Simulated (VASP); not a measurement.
# WS2 in VASP: a series of runs

Aim: see how the results for WS2 move with the level of theory and the settings. Levels: PBEsol, PBE+D3(BJ), PBE. Tasks: relaxation of cell and atoms.

Program: VASP 6.6.1. These are calculated values, not measurements. Logs are shortened: lines on timing, memory, paths and dates and some standing lists are left out, and cuts for length are marked.

## Step 1: The slab as given

The cell holds a slab with vacuum, 3 atoms: a = 3.147 Å, b = 3.147 Å, c = 21.125 Å, α = 90.00°, β = 90.00°, γ = 120.00°.

## Step 2: Relaxation of cell and atoms, PBEsol

Contents of INCAR:

```
SYSTEM = WS2
PREC = Accurate
ENCUT = 600
EDIFF = 1E-7
ISMEAR = 0
SIGMA = 0.03
LREAL = .False.
LASPH = .True.
NELM = 80
ALGO = Normal
ISIF = 3
LWAVE = .False.
LCHARG = .False.
GGA = PS
IBRION = 2
NSW = 90
EDIFFG = -0.005
LATTICE_CONSTRAINTS = .TRUE. .TRUE. .FALSE.
KPAR = 2
```

Contents of KPOINTS:

```
regular mesh
0
Gamma
  12 12 1
  0 0 0
```

Contents of POSCAR:

```
WS2                                     
1.0
    3.1467190118      0.0000000000      0.0000000000
   -1.5733595059      2.7251385989      0.0000000000
    0.0000000000      0.0000000000     21.1250000000
  S               W             
     2     1
Direct
     0.3333333300000021    0.6666666699999979    0.4257887409931596
     0.3333333300000021    0.6666666699999979    0.5742112590068402
     0.6666666699999979    0.3333333300000021    0.5000000000000000
```

Potentials or basis: VASP PAW PBE potentials, release 64 (S, W_sv).

Started as:

```console
cat potpaw_PBE.64/S/POTCAR potpaw_PBE.64/W_sv/POTCAR > POTCAR
mpirun -np 2 vasp_std > vasp.out
```

OUTCAR:

```text
SYSTEM = WS2
   PREC = Accurate
   ENCUT = 600
   EDIFF = 1E-7
   ISMEAR = 0
   LREAL = .False.
   LASPH = .True.
   NELM = 80
   ISIF = 3
   GGA = PS
   IBRION = 2
   NSW = 90
   EDIFFG = -0.005

 ion  position               nearest neighbor table
   1  0.333  0.667  0.426-   3 2.40   3 2.40   3 2.40
   2  0.333  0.667  0.574-   3 2.40   3 2.40   3 2.40
   3  0.667  0.333  0.500-   1 2.40   2 2.40   1 2.40   2 2.40   1 2.40   2 2.40

  LATTYP: Found a hexagonal cell.
 ALAT       =     3.1467190118
 C/A-ratio  =     6.7133417127

  Lattice vectors:

 A1 = (   3.1467190118,   0.0000000000,   0.0000000000)
 A2 = (  -1.5733595059,   2.7251385989,   0.0000000000)
 A3 = (   0.0000000000,   0.0000000000,  21.1250000000)

Analysis of symmetry for initial positions (statically):
=====================================================================
 Subroutine PRICEL returns:
 Original cell was already a primitive cell.

 Routine SETGRP: Setting up the symmetry group for a
 hexagonal supercell.

 Subroutine GETGRP returns: Found 12 space group operations
 (whereof 12 operations were pure point group operations)
 out of a pool of 24 trial point group operations.

The static configuration has the point symmetry D_3h.

Analysis of symmetry for dynamics (positions and initial velocities):
=====================================================================
 Subroutine PRICEL returns:
 Original cell was already a primitive cell.

 Routine SETGRP: Setting up the symmetry group for a
 hexagonal supercell.

 Subroutine GETGRP returns: Found 12 space group operations
 (whereof 12 operations were pure point group operations)
 out of a pool of 24 trial point group operations.

The dynamic configuration has the point symmetry D_3h.

 Subroutine INISYM returns: Found 12 space group operations
 (whereof 12 operations are pure point group operations),
 and found     1 'primitive' translations

----------------------------------------------------------------------------------------

                                     Primitive cell

  volume of cell :     181.1521

  direct lattice vectors                    reciprocal lattice vectors
     3.146719012  0.000000000  0.000000000     0.317791324  0.183476907  0.000000000
    -1.573359506  2.725138599  0.000000000     0.000000000  0.366953813  0.000000000
     0.000000000  0.000000000 21.125000000     0.000000000  0.000000000  0.047337278

  length of vectors
     3.146719012  3.146719008 21.125000000     0.366953813  0.366953813  0.047337278

  position of ions in fractional coordinates (direct lattice)
     0.333333330  0.666666670  0.425788741
     0.333333330  0.666666670  0.574211259
     0.666666670  0.333333330  0.500000000

  ion indices of the primitive-cell ions
   primitive index   ion index
                 1           1
                 2           2
                 3           3

----------------------------------------------------------------------------------------

 KPOINTS: regular mesh

Automatic generation of k-mesh.
 Grid dimensions read from file:
 generate k-points for:   12   12    1

 Generating k-lattice:

  Cartesian coordinates                     Fractional coordinates (reciprocal lattice)
     0.026482610  0.015289742  0.000000000     0.083333333  0.000000000  0.000000000
     0.000000000  0.030579484  0.000000000     0.000000000  0.083333333  0.000000000
     0.000000000  0.000000000  0.047337278     0.000000000  0.000000000  1.000000000

  Length of vectors
     0.030579484  0.030579484  0.047337278

  Shift w.r.t. Gamma in fractional coordinates (k-lattice)
     0.000000000  0.000000000  0.000000000

 Subroutine IBZKPT returns following result:
 ===========================================

 Found     19 irreducible k-points:

 Following reciprocal coordinates:
            Coordinates               Weight
  0.000000  0.000000  0.000000      1.000000
  0.083333  0.000000  0.000000      6.000000
  0.166667 -0.000000  0.000000      6.000000
  0.250000  0.000000  0.000000      6.000000
  0.333333  0.000000  0.000000      6.000000
  0.416667 -0.000000  0.000000      6.000000
[... 11 lines left out ...]
  0.333333  0.250000  0.000000     12.000000
  0.333333  0.333333  0.000000      2.000000
   k-points           NKPTS =     19   k-points in BZ     NKDIM =     19   number of bands    NBANDS=     17
   number of dos      NEDOS =    301   number of ions     NIONS =      3
   total plane-waves  NPLWV = 141120
   dimension x,y,z NGX =    28 NGY =   28 NGZ =  180
   dimension x,y,z NGXF=    56 NGYF=   56 NGZF=  360
   ions per type =               2   1
   NGX,Y,Z   is equivalent  to a cutoff of  14.79, 14.79, 14.17 a.u.
   NGXF,Y,Z  is equivalent  to a cutoff of  29.59, 29.59, 28.33 a.u.
 SYSTEM =  WS2
   PREC   = accura    normal or accurate (medium, high low for compatibility)
   ISTART =      0    job   : 0-new  1-cont  2-samecut
   ICHARG =      2    charge: 1-file 2-atom 10-const
[... 108 lines left out ...]
[... 9 lines left out ...]
     16       1.2007      0.00000
     17       2.1911      0.00000

 k-point     5 :       0.3333    0.0000    0.0000
  band No.  band energies     occupation
      1     -75.9421      2.00000
      2     -40.3257      2.00000
      3     -40.1811      2.00000
      4     -40.1073      2.00000
      5     -15.3680      2.00000
      6     -14.6784      2.00000
[... 9 lines left out ...]
     16       1.6725      0.00000
     17       2.5581      0.00000

 k-point     6 :       0.4167   -0.0000    0.0000
  band No.  band energies     occupation
      1     -75.9385      2.00000
      2     -40.3933      2.00000
      3     -40.1681      2.00000
      4     -40.1235      2.00000
      5     -14.8697      2.00000
      6     -14.5113      2.00000
[... 9 lines left out ...]
     16       1.9646      0.00000
     17       2.7496      0.00000

 k-point     7 :       0.5000    0.0000    0.0000
  band No.  band energies     occupation
      1     -75.9371      2.00000
      2     -40.4178      2.00000
      3     -40.1633      2.00000
      4     -40.1294      2.00000
      5     -14.6653      2.00000
      6     -14.4461      2.00000
[... 9 lines left out ...]
     16       2.0363      0.00000
     17       2.8059      0.00000

 k-point     8 :       0.0833    0.0833    0.0000
  band No.  band energies     occupation
      1     -75.9532      2.00000
      2     -40.2205      2.00000
      3     -40.1134      2.00000
      4     -40.0589      2.00000
      5     -16.5786      2.00000
      6     -15.1132      2.00000
[... 9 lines left out ...]
     16       0.8086      0.00000
     17       1.5731      0.00000
[... 103 lines left out ...]
      1     -75.9403      2.00000
      2     -40.3255      2.00000
      3     -40.1746      2.00000
      4     -40.1508      2.00000
      5     -15.1389      2.00000
      6     -14.5850      2.00000
[... 9 lines left out ...]
     16       1.3367      0.00000
     17       2.9219      0.00000

 k-point    15 :       0.3333    0.1667    0.0000
  band No.  band energies     occupation
      1     -75.9371      2.00000
      2     -40.3708      2.00000
      3     -40.1785      2.00000
      4     -40.1633      2.00000
      5     -14.6913      2.00000
      6     -14.4245      2.00000
[... 9 lines left out ...]
     16       1.6569      0.00000
     17       2.9290      0.00000

 k-point    16 :       0.4167    0.1667    0.0000
  band No.  band energies     occupation
      1     -75.9360      2.00000
      2     -40.3871      2.00000
      3     -40.1888      2.00000
      4     -40.1592      2.00000
      5     -14.5111      2.00000
      6     -14.3612      2.00000
[... 9 lines left out ...]
     16       1.7958      0.00000
     17       2.8667      0.00000

 k-point    17 :       0.2500    0.2500    0.0000
  band No.  band energies     occupation
      1     -75.9371      2.00000
      2     -40.3485      2.00000
      3     -40.2015      2.00000
      4     -40.1633      2.00000
      5     -14.6998      2.00000
      6     -14.4173      2.00000
[... 9 lines left out ...]
     16       1.4113      0.00000
     17       3.2259      0.00000

 k-point    18 :       0.3333    0.2500    0.0000
  band No.  band energies     occupation
      1     -75.9353      2.00000
      2     -40.3529      2.00000
      3     -40.2395      2.00000
      4     -40.1568      2.00000
      5     -14.4219      2.00000
      6     -14.3089      2.00000
[... 9 lines left out ...]
     16       1.8452      0.00000
     17       3.4464      0.00000

 k-point    19 :       0.3333    0.3333    0.0000
  band No.  band energies     occupation
      1     -75.9346      2.00000
      2     -40.3228      2.00000
      3     -40.2855      2.00000
      4     -40.1545      2.00000
      5     -14.3207      2.00000
      6     -14.2626      2.00000
[... 9 lines left out ...]
     16       2.1165      0.00000
     17       3.7239      0.00000

------------------------ aborting loop because EDIFF is reached ----------------------------------------

  FORCE on cell =-STRESS in cart. coord.  units (eV):
  Direction    XX          YY          ZZ          XY          YZ          ZX
  --------------------------------------------------------------------------------------
  -------------------------------------------------------------------------------------
  Total       -0.0063309     -0.0063309     -0.0226515      0.0000000      0.0000000     -0.0000000
  in kB       -0.0559927     -0.0559927     -0.2003382      0.0000000      0.0000000     -0.0000000
  external PRESSURE =      -0.1041079 kB  Pullay stress =       0.0000000 kB

 VOLUME and BASIS-vectors are now :
 -----------------------------------------------------------------------------
  energy-cutoff  :      600.00
  volume of cell :      181.15
      direct lattice vectors                 reciprocal lattice vectors
     3.146719012  0.000000000  0.000000000     0.317791324  0.183476907  0.000000000
    -1.573359506  2.725138599  0.000000000     0.000000000  0.366953813  0.000000000
     0.000000000  0.000000000 21.125000000     0.000000000  0.000000000  0.047337278

 POSITION                                       TOTAL-FORCE (eV/Angst)
 -----------------------------------------------------------------------------------
     -0.00000      1.81676      8.99479        -0.000000      0.000000      0.004167
     -0.00000      1.81676     12.13021        -0.000000      0.000000     -0.004167
      1.57336      0.90838     10.56250         0.000000      0.000000      0.000000
 -----------------------------------------------------------------------------------
    total drift:                               -0.000001      0.000001      0.000000

  FREE ENERGIE OF THE ION-ELECTRON SYSTEM (eV)
  ---------------------------------------------------
  free  energy   TOTEN  =       -25.2495540371 eV

  energy  without entropy=      -25.2495540371  energy(sigma->0) =      -25.24955404

 reached required accuracy - stopping structural energy minimisation
```

It took 49 s on 2 MPI ranks of Intel Xeon 6975P-C (Granite Rapids), shared host; peak memory 0.39 GiB.

What came out:

- Free energy: -25.2496 eV
- Largest force after relaxing: 0.004 eV/Å
- Band gap on the k mesh: 1.94 eV, direct

Forces in eV/Å, atoms in the order of the input:
```
S    0.000  0.000  0.004
S    0.000  0.000 -0.004
W    0.000  0.000  0.000
```

Final structure:
```cif
data_structure
_symmetry_space_group_name_H-M 'P 1'
_symmetry_Int_Tables_number 1
_cell_length_a 3.1467
_cell_length_b 3.1467
_cell_length_c 21.1250
_cell_angle_alpha 90.000
_cell_angle_beta 90.000
_cell_angle_gamma 120.000
_cell_volume 181.15
loop_
_atom_site_label
_atom_site_type_symbol
_atom_site_fract_x
_atom_site_fract_y
_atom_site_fract_z
_atom_site_occupancy
S1 S 0.33333 0.66667 0.42579 1
S2 S 0.33333 0.66667 0.57421 1
W1 W 0.66667 0.33333 0.50000 1
```

Caveat: the relaxation stopped at its first step, so nothing moved; the PAW data sets were made with another functional, which shifts forces and pressure a little; spin-orbit coupling is left out, which moves the levels of the heavy elements.

## Step 3: Relaxation of cell and atoms, PBE+D3(BJ)

This run uses another cell than the first one, of 61.67 Å³/atom, 1.021 times its volume.

Contents of INCAR:

```
SYSTEM = WS2
PREC = Accurate
ENCUT = 600
EDIFF = 1E-6
ISMEAR = 0
SIGMA = 0.03
LREAL = .False.
LASPH = .True.
NELM = 80
ALGO = Normal
ISIF = 3
LWAVE = .False.
LCHARG = .False.
GGA = PE
IVDW = 12
IBRION = 2
NSW = 90
EDIFFG = -0.01
LATTICE_CONSTRAINTS = .TRUE. .TRUE. .FALSE.
KPAR = 4
```

Contents of KPOINTS:

```
Automatic mesh
0
Gamma
  12 12 1
  0 0 0
```

Contents of POSCAR:

```
WS2
1.0
    3.1800000000      0.0000000000      0.0000000000
   -1.5900000000      2.7539607800      0.0000000000
    0.0000000000      0.0000000000     21.1250000000
S W
2 1
Direct
    0.3333333300      0.6666666700      0.4260355000
    0.3333333300      0.6666666700      0.5739645000
    0.6666666700      0.3333333300      0.5000000000
```

Potentials or basis: VASP PAW PBE potentials, release 64 (S, W_sv).

Started as:

```console
cat potpaw_PBE.64/S/POTCAR potpaw_PBE.64/W_sv/POTCAR > POTCAR
mpirun -np 4 vasp_std > vasp.out
```

It took 64 s on 4 MPI ranks of Intel Xeon 6975P-C (Granite Rapids), shared host; peak memory 0.44 GiB.

Results (log left out):

```
Free energy                            : -24.5976 eV
Relaxed volume                         : 60.88 Å³/atom
Relaxed cell                           : a = 3.160 Å, b = 3.160 Å, c = 21.125 Å, α = 90.00°, β = 90.00°, γ = 120.00°
Space group after relaxing (to 0.05 Å) : P-6m2 (No. 187)
Energy gained by relaxing              : 1.6 meV/atom
Ionic steps                            : 5
Band gap on the k mesh                 : 1.92 eV, direct
Dispersion energy per atom             : -0.310 eV
```

Step by step:
```
step  energy change (eV)  largest force (eV/Å)  pressure (GPa)  volume (Å³)
   1              0.0000                0.1271           -0.17       185.00
   2             -0.0030                0.1841            0.38       182.11
   3             -0.0035                0.1691            0.23       182.85
   4             -0.0049                0.0129           -0.02       182.61
   5             -0.0049                0.0003            0.01       182.63
```

Final structure:
```cif
data_structure
_symmetry_space_group_name_H-M 'P 1'
_symmetry_Int_Tables_number 1
_cell_length_a 3.1595
_cell_length_b 3.1595
_cell_length_c 21.1250
_cell_angle_alpha 90.000
_cell_angle_beta 90.000
_cell_angle_gamma 120.000
_cell_volume 182.63
loop_
_atom_site_label
_atom_site_type_symbol
_atom_site_fract_x
_atom_site_fract_y
_atom_site_fract_z
_atom_site_occupancy
S1 S 0.33333 0.66667 0.42539 1
S2 S 0.33333 0.66667 0.57461 1
W1 W 0.66667 0.33333 0.50000 1
```

Levels at points of the mesh, in eV from the valence-band top:
```
           k point  band 10  band 11  band 12  band 13  band 14  band 15  band 16  band 17
(0.00, 0.00, 0.00)    -2.21    -1.57    -1.57    -0.14     2.93     2.94     3.07     3.07
(0.50, 0.00, 0.00)    -3.40    -2.22    -1.22    -0.96     2.95     3.37     4.06     4.75
```

Caveat: spin-orbit coupling is left out, which moves the levels of the heavy elements. PBE gaps usually lie below the measured ones, often by a third to a half.

## Step 4: Relaxation of cell and atoms, PBE+D3(BJ)

This run uses another cell than the first one, of 60.88 Å³/atom, 1.008 times its volume.

Changes to INCAR since step 3:

```diff
@@ -3,3 +3,3 @@
 ENCUT = 600
-EDIFF = 1E-6
+EDIFF = 1E-7
 ISMEAR = 0
@@ -17,3 +17,3 @@
 NSW = 90
-EDIFFG = -0.01
+EDIFFG = -0.005
 LATTICE_CONSTRAINTS = .TRUE. .TRUE. .FALSE.
```

KPOINTS is that of step 3.

Contents of POSCAR:

```
WS2                                     
1.0
    3.1595117193      0.0000000000      0.0000000000
   -1.5797558596      2.7362174085      0.0000000000
    0.0000000000      0.0000000000     21.1250000000
  S               W             
     2     1
Direct
     0.3333333300000021    0.6666666699999979    0.4253894794286485
     0.3333333300000021    0.6666666699999979    0.5746105205713515
     0.6666666699999979    0.3333333300000021    0.5000000000000000
```

Started as:

```console
cat potpaw_PBE.64/S/POTCAR potpaw_PBE.64/W_sv/POTCAR > POTCAR
mpirun -np 4 vasp_std > vasp.out
```

Wall time 28 s (4 MPI ranks of Intel Xeon 6975P-C (Granite Rapids), shared host); peak memory 0.39 GiB.

It converged, with:

```
Free energy                : -24.5975 eV
Band gap on the k mesh     : 1.92 eV, direct
Dispersion energy per atom : -0.310 eV
```

Final structure:
```
S W
1.0
     3.15951    0.00000    0.00000
    -1.57976    2.73622    0.00000
     0.00000    0.00000   21.12500
S W
2 1
Cartesian
  0.0000 1.8241 8.9864
  0.0000 1.8241 12.1386
  1.5798 0.9121 10.5625
```

Levels at points of the mesh, in eV from the valence-band top:
| k point | band 9 | band 10 | band 11 | band 12 | band 13 | band 14 | band 15 | band 16 | band 17 |
| --- | --- | --- | --- | --- | --- | --- | --- | --- | --- |
| (0.00, 0.00, 0.00) | -2.81 | -2.21 | -1.57 | -1.57 | -0.14 | 2.94 | 2.94 | 3.07 | 3.07 |
| (0.50, 0.00, 0.00) | -4.47 | -3.40 | -2.22 | -1.22 | -0.96 | 2.95 | 3.37 | 4.06 | 4.75 |

Caveat: the relaxation stopped at its first step, so nothing moved; spin-orbit coupling is left out, which moves the levels of the heavy elements.

## Step 5: Relaxation of cell and atoms, PBE

This run uses another cell than the first one, of 61.67 Å³/atom, 1.021 times its volume.

Contents of INCAR:

```
PREC = Accurate ; ENCUT = 600
EDIFF = 1E-6 ; ISMEAR = 0
SIGMA = 0.03 ; LREAL = F
LASPH = T ; NELM = 80
ALGO = Normal ; ISIF = 3
LWAVE = F ; LCHARG = F
GGA = PE ; IBRION = 2
NSW = 90 ; EDIFFG = -0.01
LATTICE_CONSTRAINTS = .TRUE. .TRUE. .FALSE.
```

Contents of KPOINTS:

```
Automatic mesh
0
Gamma
  12 12 1
```

Contents of POSCAR:

```
WS2
1.0
    3.1800000000      0.0000000000      0.0000000000
   -1.5900000000      2.7539607800      0.0000000000
    0.0000000000      0.0000000000     21.1250000000
S W
2 1
Direct
    0.3333333300      0.6666666700      0.4260355000
    0.3333333300      0.6666666700      0.5739645000
    0.6666666700      0.3333333300      0.5000000000
```

Started as:

```console
cat potpaw_PBE.64/S/POTCAR potpaw_PBE.64/W_sv/POTCAR > POTCAR
mpirun -np 1 vasp_std > vasp.out
```

Wall time 4 min (1 thread of Intel Xeon Platinum 8488C (Sapphire Rapids), shared host); peak memory 0.4 GiB.

The run converged. Its results:

```
Free energy                            : -23.6751 eV
Relaxed volume                         : 61.95 Å³/atom
Relaxed cell                           : a = 3.187 Å, b = 3.187 Å, c = 21.125 Å, α = 90.00°, β = 90.00°, γ = 120.00°
Space group after relaxing (to 0.05 Å) : P-6m2 (No. 187)
Energy gained by relaxing              : 1.0 meV/atom
Ionic steps                            : 5
Band gap on the k mesh                 : 1.81 eV, direct
```

The path:
```csv
step,energy change (eV),largest force (eV/Å),pressure (GPa),volume (Å³)
1,0.0000,0.2261,0.48,185.00
2,0.0011,0.1574,-0.54,187.90
3,-0.0028,0.0469,0.00,186.33
4,-0.0030,0.0195,0.00,186.05
5,-0.0031,0.0008,-0.01,185.85
```

Final structure:
```yaml
crystal:
  lattice:
    - [3.18726, 0.00000, 0.00000]
    - [-1.59363, 2.76025, 0.00000]
    - [0.00000, 0.00000, 21.12500]
  atoms:
    - { symbol: S, position: [0.33333, 0.66667, 0.42561] }
    - { symbol: S, position: [0.33333, 0.66667, 0.57439] }
    - { symbol: W, position: [0.66667, 0.33333, 0.50000] }
```

Levels at points of the mesh, in eV from the valence-band top:
| k point | band 10 | band 11 | band 12 | band 13 | band 14 | band 15 | band 16 | band 17 |
| --- | --- | --- | --- | --- | --- | --- | --- | --- |
| (0.00, 0.00, 0.00) | -2.11 | -1.61 | -1.61 | -0.05 | 2.87 | 2.87 | 3.02 | 3.02 |
| (0.50, 0.00, 0.00) | -3.39 | -2.14 | -1.28 | -0.93 | 2.84 | 3.28 | 4.04 | 4.69 |

Caveat: spin-orbit coupling is left out, which moves the levels of the heavy elements.

## Step 6: The runs side by side

| level | gap on the mesh (eV) |
| --- | --- |
| PBEsol | 1.94 |
| PBE+D3(BJ) | 1.92 |
| PBE | 1.81 |

Alike in all rows: task relaxation of cell and atoms; potentials or basis VASP PAW PBE potentials, release 64 (S, W_sv); no spin polarisation; cell relaxed; k mesh 12 × 12 × 1; cutoff (eV) 600; smearing gaussian 0.03 eV.

Caveats: spin-orbit coupling is left out, which moves the levels of the heavy elements; the relaxation stopped at its first step, so nothing moved (some runs); the PAW data sets were made with another functional, which shifts forces and pressure a little (some runs).

Absolute energies hang on the potentials; compare differences alone.
